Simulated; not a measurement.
Runs of the program on TeO2. The structure is tetragonal, space group P4_12_12 (No. 92). The conventional cell has a = 4.796 Å, b = 4.796 Å, c = 7.626 Å, α = 90.00°, β = 90.00°, γ = 90.00°. Around Te (site symmetry 2) lie 4 O at 1.92 to 2.09 Å. O (site symmetry 1) is surrounded by 2 Te at 1.92 to 2.09 Å.

| task | level | k mesh | cutoff (eV) | smearing | points for each segment of the path | level | run kind | gap on the mesh (eV) | pressure (GPa) | largest force (eV/Å) |
| --- | --- | --- | --- | --- | --- | --- | --- | --- | --- | --- |
| band structure | PBEsol | 6 × 6 × 4 | 420 | fermi-dirac 0.05 eV | 10 | - | - | 2.91 | -0.4 | 0.71 |
| band structure | r2SCAN | 6 × 6 × 4 | 500 | fixed | - | r2scan | scf | 3.36 | -1.4 | (c) |
| band structure | HSE06 | 4 × 4 × 2 | 420 | fixed | - | hse06 | scf | (b) | - | 1.67 |
| band structure | PBE0 | 4 × 4 × 2 | 420 | fixed | - | pbe0 | scf | 4.79 | - | 1.67 |
| band structure | LDA | 6 × 6 × 4 | 420 | fixed | - | lda | scf | 2.90 | -4.1 | (a) |

Alike in all rows: potentials or basis built-in PAW; no spin polarisation; cell as given.

Problem. Estimate the missing entries.

Solution. (a) 0.91; (b) 4.07; (c) 1.15.

Caveats: the k mesh misses the band edges, so the gap on the mesh is wider than the one along the path; spin-orbit coupling is left out, which moves the levels of the heavy elements; the PAW data sets come from PBE, with cores solved anew for the run's functional, which leaves a small shift of forces and pressure; forces of over 1 eV/Å show positions far from the minimum, so gaps and moduli don't describe the material at rest (some runs).

A k mesh can miss the band edges, and the runs leave out spin-orbit coupling on Te.

Not every run made on this cell is shown here.

Time and hardware: 5 timed runs behind this (inputs of 12 atoms) took 5.7 to 84 s of wall time each (median 56 s), on 2 to 4 threads of AMD EPYC 7R13 (Zen 3) or Arm Neoverse V1, plus one NVIDIA H100 GPU for 4 of the runs. Of these: r2SCAN band structure, 5.7 s on one NVIDIA H100 GPU, with 2 threads; PBEsol band structure, 84 s on 4 threads. The times give a sense of scale, and aren't a controlled comparison. The hosts were shared with other jobs. The program was a development build.
